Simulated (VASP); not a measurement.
# MgTe (P6_3/mmc) in VASP: settings compared

Aim: see how the results for MgTe move with the level of theory and the settings. Levels: LDA, PBEsol. Tasks: single point.

Program: VASP 6.6.1. These are calculated values, not measurements. Logs are shortened: lines on timing, memory, paths and dates and some standing lists are left out, and cuts for length are marked.

## 1. The structure

Symmetry: P6_3/mmc, No. 194, hexagonal system. Conventional cell: a = 4.214 Å, b = 4.214 Å, c = 6.862 Å, α = 90.00°, β = 90.00°, γ = 120.00°. Te (site symmetry -6m2) is surrounded by 6 Mg at 2.98 Å. Around Mg (site symmetry -3m) lie 6 Te at 2.98 Å.

The cell comes from a database or a generator and needn't be the stable form of this composition.

## 2. Single point, LDA (volume scaled by 0.96)

The input, INCAR:

```
SYSTEM = MgTe
PREC = Accurate
ENCUT = 520
EDIFF = 1E-6
ISMEAR = -1
SIGMA = 0.05
LREAL = .FALSE.
LASPH = .TRUE.
NELM = 100
ALGO = Normal
ISIF = 2
LWAVE = .FALSE.
LCHARG = .FALSE.
NBANDS = 16
```

The input, KPOINTS:

```
Automatic mesh
0
G
  7 7 4
  0 0 0
```

The input, POSCAR:

```
MgTe
1.0
    4.1573373163      0.0000000000      0.0000000000
   -2.0786686581      3.6003597280      0.0000000000
    0.0000000000      0.0000000000      6.7693691709
Te Mg
2 2
Direct
    0.6666666667      0.3333333333      0.7500000000
    0.3333333333      0.6666666667      0.2500000000
    0.0000000000      0.0000000000      0.0000000000
    0.0000000000      0.0000000000      0.5000000000
```

Potentials or basis: VASP PAW LDA potentials, release 64 (Te, Mg).

Run with:

```
cat potpaw_LDA.64/Te/POTCAR potpaw_LDA.64/Mg/POTCAR > POTCAR
mpirun -np 1 vasp_std > vasp.out
```

OUTCAR:

```text
SYSTEM = MgTe
   PREC = Accurate
   ENCUT = 520
   EDIFF = 1E-6
   ISMEAR = -1
   LREAL = .FALSE.
   LASPH = .TRUE.
   NELM = 100
   ISIF = 2

 ion  position               nearest neighbor table
   1  0.667  0.333  0.750-   3 2.94   4 2.94   3 2.94   4 2.94   3 2.94   4 2.94
   2  0.333  0.667  0.250-   3 2.94   4 2.94   3 2.94   4 2.94   3 2.94   4 2.94
   3  0.000  0.000  0.000-   1 2.94   2 2.94   2 2.94   1 2.94   1 2.94   2 2.94   4 3.38   4 3.38

   4  0.000  0.000  0.500-   1 2.94   2 2.94   2 2.94   1 2.94   1 2.94   2 2.94   3 3.38   3 3.38

  LATTYP: Found a hexagonal cell.
 ALAT       =     4.1573373163
 C/A-ratio  =     1.6282944240

  Lattice vectors:

 A1 = (   4.1573373163,   0.0000000000,   0.0000000000)
 A2 = (  -2.0786686581,   3.6003597280,   0.0000000000)
 A3 = (   0.0000000000,   0.0000000000,   6.7693691709)

Analysis of symmetry for initial positions (statically):
=====================================================================
 Subroutine PRICEL returns:
 Original cell was already a primitive cell.

 Routine SETGRP: Setting up the symmetry group for a
 hexagonal supercell.

 Subroutine GETGRP returns: Found 24 space group operations
 (whereof 12 operations were pure point group operations)
 out of a pool of 24 trial point group operations.

The static configuration has the point symmetry D_3d.
 The point group associated with its full space group is D_6h.

Analysis of symmetry for dynamics (positions and initial velocities):
=====================================================================
 Subroutine PRICEL returns:
 Original cell was already a primitive cell.

 Routine SETGRP: Setting up the symmetry group for a
 hexagonal supercell.

 Subroutine GETGRP returns: Found 24 space group operations
 (whereof 12 operations were pure point group operations)
 out of a pool of 24 trial point group operations.

The dynamic configuration has the point symmetry D_3d.
 The point group associated with its full space group is D_6h.

 Subroutine INISYM returns: Found 24 space group operations
 (whereof 12 operations are pure point group operations),
 and found     1 'primitive' translations

----------------------------------------------------------------------------------------

                                     Primitive cell

  volume of cell :     101.3233

  direct lattice vectors                    reciprocal lattice vectors
     4.157337316  0.000000000  0.000000000     0.240538576  0.138875012  0.000000000
    -2.078668658  3.600359728  0.000000000     0.000000000  0.277750024  0.000000000
     0.000000000  0.000000000  6.769369171     0.000000000  0.000000000  0.147724252

  length of vectors
     4.157337316  4.157337316  6.769369171     0.277750024  0.277750024  0.147724252

  position of ions in fractional coordinates (direct lattice)
     0.666666667  0.333333333  0.750000000
     0.333333333  0.666666667  0.250000000
     0.000000000  0.000000000  0.000000000
     0.000000000  0.000000000  0.500000000

  ion indices of the primitive-cell ions
   primitive index   ion index
                 1           1
                 2           2
                 3           3
                 4           4

----------------------------------------------------------------------------------------

 KPOINTS: Automatic mesh

Automatic generation of k-mesh.
 Grid dimensions read from file:
 generate k-points for:    7    7    4

 Generating k-lattice:

  Cartesian coordinates                     Fractional coordinates (reciprocal lattice)
     0.034362654  0.019839287  0.000000000     0.142857143 -0.000000000  0.000000000
     0.000000000  0.039678575  0.000000000     0.000000000  0.142857143  0.000000000
     0.000000000  0.000000000  0.036931063     0.000000000  0.000000000  0.250000000

  Length of vectors
     0.039678575  0.039678575  0.036931063

  Shift w.r.t. Gamma in fractional coordinates (k-lattice)
     0.000000000  0.000000000  0.000000000

 Subroutine IBZKPT returns following result:
 ===========================================

 Found     24 irreducible k-points:

 Following reciprocal coordinates:
            Coordinates               Weight
  0.000000  0.000000  0.000000      1.000000
  0.142857  0.000000  0.000000      6.000000
  0.285714  0.000000  0.000000      6.000000
  0.428571  0.000000  0.000000      6.000000
  0.142857  0.142857  0.000000      6.000000
  0.285714  0.142857  0.000000     12.000000
[... 16 lines left out ...]
  0.428571  0.142857  0.500000      6.000000
  0.285714  0.285714  0.500000      6.000000
   k-points           NKPTS =     24   k-points in BZ     NKDIM =     24   number of bands    NBANDS=     16
   number of dos      NEDOS =    301   number of ions     NIONS =      4
   total plane-waves  NPLWV =  51200
   dimension x,y,z NGX =    32 NGY =   32 NGZ =   50
   dimension x,y,z NGXF=    64 NGYF=   64 NGZF=  100
   ions per type =               2   2
   NGX,Y,Z   is equivalent  to a cutoff of  12.80, 12.80, 12.28 a.u.
   NGXF,Y,Z  is equivalent  to a cutoff of  25.59, 25.59, 24.56 a.u.
 SYSTEM =  MgTe
   PREC   = accura    normal or accurate (medium, high low for compatibility)
   ISTART =      0    job   : 0-new  1-cont  2-samecut
   ICHARG =      2    charge: 1-file 2-atom 10-const
   ISPIN  =      1    spin polarized calculation?
   LNONCOLLINEAR =      F non collinear calculations
   LSORBIT =      F    spin-orbit coupling
   LASPH  =      T    aspherical Exc in radial PAW
   ENCUT  =  520.0 eV  38.22 Ry    6.18 a.u.   7.73  7.73 12.59*2*pi/ulx,y,z
   NELM   =    100;   NELMIN=  2; NELMDL= -5     # of ELM steps
   EDIFF  = 0.1E-05   stopping-criterion for ELM
   LREAL  =      F    real-space projection
   EDIFFG = 0.1E-04   stopping-criterion for IOM
   NSW    =      0    number of steps for IOM
   IBRION =     -1    ionic relax: 0-MD 1-quasi-New 2-CG
   NFREE  =      0    steps in history (QN), initial steepest desc. (CG)
   ISIF   =      2    stress and relaxation
   ISYM   =      2    0-nonsym 1-usesym 2-fastsym
   POTIM  = 0.5000    time-step for ionic-motion
   TEBEG  =    0.0;   TEEND  =   0.0 temperature during run
   PSTRESS=    0.0 pullay stress
   NELECT =      16.0000    total number of electrons
   NUPDOWN=      -1.0000    fix difference up-down
   EMIN   =  10.00;   EMAX   =-10.00  energy-range for DOS
   EFERMI =   0.00;   METHOD = LEGACY
   ISMEAR =    -1;   SIGMA  =   0.05  broadening in eV -4-tet -1-fermi 0-gaus
   EFERMI_NEDOS =   21; number of points for ismear=-14 and -15
   IALGO  =     38    algorithm
   IMIX   =      4    mixing-type and parameters
     AMIX     =   0.40;   BMIX     =  1.00
     AMIX_MAG =   1.60;   BMIX_MAG =  1.00
  volume/ion in A,a.u.               =      25.33       170.94
  Fermi-wavevector in a.u.,A,eV,Ry     =   0.884868  1.672158 10.653239  0.782991
  Thomas-Fermi vector in A             =   2.005825
   LORBIT       =      0    0 simple, 1 ext, 2 COOP (PROOUT), +10 PAW based schemes
   GGA     = CA    functional components
   LHFCALC =     F    Hartree Fock is set to
   AEXX    =    0.0000 exact exchange contribution
   IVDW    =     0    specifies the selected vdW correction
   LEPSILON=     F    determine dielectric tensor
   LRPA    =     F    only Hartree local field effects (RPA)
 non-spin polarized calculation
  energy-cutoff  :      520.00
  volume of cell :      101.32
 maximum number of plane-waves:      2786
 NGX is ok and might be reduce to    32
   NGX = 15   NGY = 15   NGZ = 25

 number of electron      16.0000001 magnetization

 Free energy of the ion-electron system (eV)
  ---------------------------------------------------
  ext. energy  EPLUGINS =         0.00000000
  ---------------------------------------------------
  free energy    TOTEN  =       -14.71474783 eV

  energy without entropy =      -14.71474517  energy(sigma->0) =      -14.71474650

 E-fermi :   5.2736     XC(G=0):  -9.4352

 val. band max:        4.8216374554   @ k =   0.0000   0.0000   0.0000
 cond. band min:       5.7819138935   @ k =   0.2857   0.2857   0.0000
 fundamental gap:      0.9602764380
 Fermi energy:         5.2735649789

 k-point     1 :       0.0000    0.0000    0.0000
  band No.  band energies     occupation
      1      -6.9118      2.00000
      2      -5.6952      2.00000
      3      -0.2878      2.00000
      4       4.2044      2.00000
      5       4.2044      2.00000
      6       4.6604      1.99999
[... 8 lines left out ...]
     15      11.1704      0.00000
     16      11.3603      0.00000

 k-point     2 :       0.1429    0.0000    0.0000
  band No.  band energies     occupation
      1      -6.7537      2.00000
      2      -5.6053      2.00000
      3      -0.0708      2.00000
      4       2.9359      2.00000
      5       3.5852      2.00000
      6       3.7865      2.00000
[... 8 lines left out ...]
     15      10.5961      0.00000
     16      11.0781      0.00000

 k-point     3 :       0.2857    0.0000    0.0000
  band No.  band energies     occupation
      1      -6.3255      2.00000
      2      -5.4105      2.00000
      3       0.5588      2.00000
      4       1.1920      2.00000
      5       2.1497      2.00000
      6       3.2146      2.00000
[... 8 lines left out ...]
     15      11.6627      0.00000
     16      12.0596      0.00000

 k-point     4 :       0.4286    0.0000    0.0000
  band No.  band energies     occupation
      1      -5.8177      2.00000
      2      -5.3325      2.00000
      3       0.1284      2.00000
      4       1.2174      2.00000
      5       1.4780      2.00000
      6       2.8772      2.00000
[... 8 lines left out ...]
     15      12.9419      0.00000
     16      13.0738      0.00000
[... 324 lines left out ...]
 k-point    22 :       0.2857    0.1429    0.5000
  band No.  band energies     occupation
      1      -5.6646      2.00000
      2      -5.6646      2.00000
      3       0.5940      2.00000
      4       0.5940      2.00000
      5       2.4497      2.00000
      6       2.4497      2.00000
[... 8 lines left out ...]
     15      12.0163      0.00000
     16      12.0163      0.00000

 k-point    23 :       0.4286    0.1429    0.5000
  band No.  band energies     occupation
      1      -5.4774      2.00000
      2      -5.4774      2.00000
      3       0.1836      2.00000
      4       0.1836      2.00000
      5       2.2379      2.00000
      6       2.2379      2.00000
[... 8 lines left out ...]
     15      13.5536      0.00000
     16      13.5536      0.00000

 k-point    24 :       0.2857    0.2857    0.5000
  band No.  band energies     occupation
      1      -5.4366      2.00000
      2      -5.4366      2.00000
      3       0.5439      2.00000
      4       0.5439      2.00000
      5       1.3952      2.00000
      6       1.3952      2.00000
[... 8 lines left out ...]
     15      11.9462      0.00000
     16      11.9462      0.00000

------------------------ aborting loop because EDIFF is reached ----------------------------------------

  FORCE on cell =-STRESS in cart. coord.  units (eV):
  Direction    XX          YY          ZZ          XY          YZ          ZX
  --------------------------------------------------------------------------------------
  -------------------------------------------------------------------------------------
  Total       -0.5292264     -0.5292264     -0.5376000     -0.0000000      0.0000000      0.0000000
  in kB       -8.3684062     -8.3684062     -8.5008132     -0.0000000      0.0000000      0.0000000
  external PRESSURE =      -8.4125419 kB  Pullay stress =       0.0000000 kB

 VOLUME and BASIS-vectors are now :
 -----------------------------------------------------------------------------
  energy-cutoff  :      520.00
  volume of cell :      101.32
      direct lattice vectors                 reciprocal lattice vectors
     4.157337316  0.000000000  0.000000000     0.240538576  0.138875012  0.000000000
    -2.078668658  3.600359728  0.000000000     0.000000000  0.277750024  0.000000000
     0.000000000  0.000000000  6.769369171     0.000000000  0.000000000  0.147724252

 POSITION                                       TOTAL-FORCE (eV/Angst)
 -----------------------------------------------------------------------------------
      2.07867      1.20012      5.07703         0.000000     -0.000000      0.000000
     -0.00000      2.40024      1.69234        -0.000000      0.000000      0.000000
      0.00000      0.00000      0.00000         0.000000      0.000000      0.000000
      0.00000      0.00000      3.38468         0.000000      0.000000      0.000000
 -----------------------------------------------------------------------------------
    total drift:                               -0.000000      0.000000     -0.000000

  FREE ENERGIE OF THE ION-ELECTRON SYSTEM (eV)
  ---------------------------------------------------
  free  energy   TOTEN  =       -14.7147478334 eV

  energy  without entropy=      -14.7147451683  energy(sigma->0) =      -14.71474650
```

It took 31 s on 1 thread of Intel Xeon Platinum 8488C (Sapphire Rapids), shared host; peak memory 0.19 GiB.

What came out:

- Free energy: -14.7147 eV
- Pressure: -0.8 GPa
- Band gap on the k mesh: 0.96 eV, indirect (least direct gap 1.95 eV)

Caveat: spin-orbit coupling is left out, which moves the levels of the heavy elements; an odd mesh through Γ misses points on the zone boundary, where band edges often lie.

## 3. Single point, PBEsol

The input, INCAR:

```
SYSTEM = MgTe
ALGO = Normal
EDIFF = 1E-6
ENCUT = 520
GGA = PS
ISIF = 2
ISMEAR = -1
LASPH = .True.
LCHARG = .True.
LELF = .True.
LREAL = .False.
LVHAR = .True.
LWAVE = .False.
NBANDS = 16
NELM = 100
PREC = Accurate
SIGMA = 0.05
```

The input, KPOINTS:

```
k-points
0
Gamma
  7 7 4
  0 0 0
```

The input, POSCAR:

```
MgTe
1.0
    4.2142942202      0.0000000000      0.0000000000
   -2.1071471101      3.6496858537      0.0000000000
    0.0000000000      0.0000000000      6.8621117800
Te Mg
2 2
Direct
    0.6666666667      0.3333333333      0.7500000000
    0.3333333333      0.6666666667      0.2500000000
    0.0000000000      0.0000000000      0.0000000000
    0.0000000000      0.0000000000      0.5000000000
```

Potentials or basis: VASP PAW PBE potentials, release 64 (Te, Mg).

Run with:

```
cat potpaw_PBE.64/Te/POTCAR potpaw_PBE.64/Mg/POTCAR > POTCAR
mpirun -np 1 vasp_std > vasp.out
```

Wall time 40 s (1 thread of Intel Xeon Platinum 8488C (Sapphire Rapids), shared host); peak memory 0.23 GiB.

The run converged. Its results:

```yaml
Free_energy: -13.8533 eV
Pressure: -1.1 GPa
Band_gap_on_the_k_mesh: 1.04 eV, indirect (least direct gap 1.80 eV)
```

Levels at points of the mesh, in eV from the valence-band top:
```csv
k point,band 6,band 7,band 8,band 9,band 10,band 11
"(0.00, 0.00, 0.00)",-0.15,-0.15,0.00,1.80,2.88,5.07
"(0.00, 0.00, 0.50)",-0.36,-0.36,-0.36,2.91,2.91,4.96
```

Caveat: the PAW data sets were made with another functional, which shifts forces and pressure a little; spin-orbit coupling is left out, which moves the levels of the heavy elements; an odd mesh through Γ misses points on the zone boundary, where band edges often lie.
